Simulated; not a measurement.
## SiO2 (P6_422), a vibration from a frozen displacement

Computed with DFT LDA, scalar-relativistic, plane waves, PAW. Settings: plane waves to 420 eV, k-mesh 6×6×4 (Γ-centred), Gaussian smearing 0.05 eV. No spin polarisation. Energies are free energies at this smearing, counted from the undisturbed cell; pressure is positive in compression.

Zero of the scan (relaxed at this level; this form isn't the usual structure):

```xyz
9
Lattice="5.0387 0.0000 0.0000 -2.5193 4.3636 0.0000 0.0000 0.0000 5.5249" Properties=species:S:1:pos:R:3 pbc="T T T"
Si   -1.2597    2.1818    1.8416
Si    1.2597    2.1818    3.6832
Si    2.5193    0.0000    0.0000
O     0.9488    3.4569    4.6040
O     2.5193    2.5501    2.7624
O     3.4681    0.9068    0.9208
O     1.5706    0.9068    4.6040
O     0.0000    1.8136    2.7624
O    -0.9488    3.4569    0.9208
```

Every Si atom is moved by x along the Cartesian unit vector (-0.807, 0.000, 0.590); the cell and all other atoms stay fixed. The cell's volume is 121.48 Å³; the moved atoms weigh 84.255 u together and the others 95.994 u. Some rows repeat others by symmetry and weren't run.

| x (Å) | ΔE (meV/cell) | total force on the moved atoms along the move (eV/Å) | pressure (GPa) |
| --- | --- | --- | --- |
| -0.1000 | 543.13 | 11.0680 | 1.8117 |
| -0.0875 | 413.99 | 9.6001 | 1.3837 |
| -0.0750 | 302.98 | 8.1661 | 1.0140 |
| -0.0625 | 209.72 | 6.7610 | 0.7020 |
| -0.0500 | 133.86 | 5.3801 | 0.4473 |
| -0.0375 | 75.14 | 4.0181 | 0.2496 |
| -0.0250 | 33.34 | 2.6708 | 0.1086 |
| -0.0125 | 8.33 | 1.3330 | 0.0241 |
| 0.0000 | 0.00 | 0.0000 | -0.0040 |
| 0.0125 | 8.33 | -1.3330 | 0.0241 |
| 0.0250 | 33.34 | -2.6708 | 0.1086 |
| 0.0375 | 75.14 | -4.0181 | 0.2496 |
| 0.0500 | 133.86 | -5.3801 | 0.4473 |
| 0.0625 | 209.72 | -6.7610 | 0.7020 |
| 0.0750 | 302.98 | -8.1661 | 1.0140 |
| 0.0875 | 413.99 | -9.6001 | 1.3837 |
| 0.1000 | 543.13 | -11.0680 | 1.8117 |

What frequency belongs to this motion?

The force constant is k = −dF/dx = 106.638 eV/Å², from the parabola through x = -0.0125, 0 and 0.0125. In every cell the moved atoms swing against the rest, so the mass is μ = m₁m₂/(m₁ + m₂) = 44.871 u, and ν̃ = 521.5 cm⁻¹ × √(|k|/μ) = 804 cm⁻¹. The pattern needn't be a normal mode: ν̃² is then a weighted mean of the squared nonzero frequencies at the zone centre of this cell, taken without macroscopic field, so it lies between the lowest and the highest of them.

How far does the harmonic law reach?

At x = -0.100 Å, kx²/2 = 533.19 meV against the computed 543.13 meV (+1.9 %): the well is still close to harmonic there.

The pressure changes with x². What does that say about the frequency under compression?

With E = k(V)x²/2, k ∝ V^(−2γ) and x scaling with the cell as V^(1/3), P − P0 = −∂E/∂V = (2γ − 2/3) ΔE/V. At x = 0.0250 Å, V(P − P0) = 121.48 × 0.11263 / 160.2 eV = 85.39 meV and ΔE = 33.34 meV, so γ = 1/3 + V(P − P0)/(2ΔE) = 1.61. This is the Grüneisen parameter of the motion under uniform scaling of the cell: shrinking the cell evenly by 1 % in volume raises the frequency by about 1.61 %.

Run times: 9 of the runs behind this (LDA single point; inputs of 9 atoms) took 7.9 to 21 s of wall time each (median 9.6 s), on 2 threads of AMD EPYC (Zen 3) or virtual AMD Turin (Zen 5). Launch command: `dft run input.yaml --threads 2 --pin off --max-ram 5120MiB --backend cpu --events-out ev --progress --plain --runs-dir out`. The hosts were shared, so the times are rough. The program was a development build.
